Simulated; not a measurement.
# Li2CuO2: the cost of one run

Method: DFT LDA+U (U_eff = 2 eV on Cu d), plane waves, PAW.

**1. The structure to begin with**

Symmetry: Immm, No. 71, orthorhombic system. Conventional cell: a = 2.860 Å, b = 3.654 Å, c = 9.377 Å, α = 90.00°, β = 90.00°, γ = 90.00°. Li (site symmetry mm2) is surrounded by 4 O at 1.94 to 1.97 Å. Around Cu (site symmetry mmm) lie 4 O at 1.96 Å. O (site symmetry mm2) has 4 Li at 1.94 to 1.97 Å and 2 Cu at 1.96 Å as nearest neighbours.

Structure file:

```
Li Cu O
1.0
    -1.43011    1.82724    4.68870
     1.43011   -1.82724    4.68870
     1.43011    1.82724   -4.68870
Li Cu O
2 1 2
Cartesian
  0.0000 1.8272 2.6904
  1.4301 0.0000 1.9983
  0.0000 1.8272 0.0000
  0.0000 0.0000 3.3543
  0.0000 0.0000 6.0231
```

**2. Ferromagnetic start, free, symmetry kept, no search**

input.yaml

```yaml
crystal:
  lattice:
    - [-1.43011015, 1.82724019, 4.6887005]
    - [1.43011015, -1.82724019, 4.6887005]
    - [1.43011015, 1.82724019, -4.6887005]
  atoms:
    - { symbol: Li, position: [0.7869, 0.2869, 0.5] }
    - { symbol: Li, position: [0.2131, 0.7131, 0.5] }
    - { symbol: Cu, position: [0.5, 0.0, 0.5], spin: 1.0 }
    - { symbol: O, position: [0.3577, 0.3577, 0.0] }
    - { symbol: O, position: [0.6423, 0.6423, 0.0] }
basis:
  ecutwfc: 420
  ecutrho_ratio: 4
kpoints:
  mp_grid: { grid: [8, 8, 8] }
hamiltonian:
  xc: lda
  hubbard: { sites: [{ site: 2, l: d, u_eff: 2.0 }] }
scf:
  occupations: { method: gaussian, width: 0.05 }
  lower_state_search: "off"
  max_iter: 150
output:
  forces: true
  stress: true
  eigenvalues: true
  populations: true
  hubbard: { sites: [{ site: 2, l: d }] }
magnetization:
  spin_polarized: true
```

Started as:

```sh
$ dft run input.yaml --threads 4 --pin off --max-ram 6144MiB --backend cpu --events-out ev --progress --plain --runs-dir out
```

What time and memory should one allow on 4 threads of Arm Neoverse V1, shared host?

About 7 s, with a peak of 0.54 GiB.
